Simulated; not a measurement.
**MnRh: the effect of functional**

The system is MnRh.

```xyz
2
Lattice="2.8155 0.0000 0.0000 0.0000 2.8155 0.0000 0.0000 0.0000 3.6068" Properties=species:S:1:pos:R:3 pbc="T T T"
Rh    1.4077    1.4077    1.8034
Mn    0.0000    0.0000    0.0000
```

The cell isn't the ideal one: volume scaled by 1.04.

Alike in all runs:

| Property | Result |
| --- | --- |
| Program | unnamed code |
| Task | single point |
| Potentials or basis | built-in PAW |
| k mesh | 10 × 10 × 8 |
| Occupations | fermi-dirac, width 0.05 eV |
| Spin | collinear spin, ferromagnetic start |
| Starting moments | [0.6, 4.0] μB |

One run gave: pressure -2.6 GPa; moment 4.07 μB. Which functional did it use?
A. r2SCAN
B. LDA
C. PBEsol

A.

| functional | cutoff | pressure (GPa) | moment (μB) |
| --- | --- | --- | --- |
| LDA | 420 eV (not typed: the program's choice for these potentials) | -21.0 | 3.34 |
| PBEsol | 420 eV (not typed: the program's choice for these potentials) | -13.6 | 3.50 |
| r2SCAN | 500 eV (not typed: the program's choice for these potentials) | -2.6 | 4.07 |

Caveats: the PAW data sets come from PBE, with cores solved anew for the run's functional, which leaves a small shift of forces and pressure; the magnetic or orbital state may not be the lowest (some runs).

Runs at the PBE level aren't shown here.

Wall times with 2 atoms in the input: LDA single point, 9 s; PBEsol single point, 9.1 s; r2SCAN single point, 30 s. They ran on one thread of Intel Xeon at 2.3 GHz. Launch command: `dft run input.yaml --threads 1 --pin off --max-ram 3584MiB --backend cpu --events-out ev --progress --plain --runs-dir out`. This isn't a like-for-like benchmark. The hosts were shared with other jobs. The program was a development build.
